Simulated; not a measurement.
A run of the program is set up as follows.

Contents of input.yaml:

```yaml
crystal:
  lattice:
    - [1.938694, -1.95319015, 0.0]
    - [1.938694, 1.95319015, 0.0]
    - [0.0, 0.0, 3.0994300413]
  atoms:
    - { symbol: Ni, position: [0.5, 0.5, 0.5], spin: 1.0 }
    - { symbol: Al, position: [0.0, 0.0, 0.0] }
kpoints:
  mp_grid: { grid: [10, 10, 9] }
  band_path:
    path:
      - [0.0, 0.0, 0.0]
      - [0.4963028801, 0.4963028801, 0.0]
      - [0.0, 0.5, 0.0]
      - [0.0, 0.5, 0.5]
      - [0.4963028801, 0.4963028801, 0.5]
      - [0.0, 0.0, 0.5]
      - [0.0, 0.0, 0.0]
      - [-0.5, 0.5, 0.0]
    npoints: 8
scf:
  occupations: { method: fermi_dirac, width: 0.05 }
hamiltonian:
  xc: r2scan
  pseudopotentials: { kind: all_electron, lapw: { basis_error: 0.001 } }
magnetization:
  spin_polarized: true
output:
  forces: true
  stress: true
  eigenvalues: true
```

Potentials or basis: all-electron LAPW, scalar-relativistic.

The run is started by

```console
$ dft run input.yaml --threads 2 --pin off --max-ram 6144MiB --backend cpu --events-out ev --progress --plain --runs-dir out
```

**Question.** Predict the band gap along the path.

**Answer.** None (metal or under the smearing width).

**Question.** What does it give for the absolute moment?

**Answer.** 0.00 μB per cell.

Stress tensor (GPa, compression positive):
```
 4.20  0.00  0.00
 0.00  2.46  0.00
 0.00  0.00 -4.20
```

Caveat: the starting moments weren't kept.

Cost: the r2SCAN band structure behind this (2 atoms in its input) took 19 s (wall time) on 2 threads of AMD EPYC 9R45 (Zen 5), with a peak memory of 0.79 GiB. The host was shared with other jobs. The program was a development build.
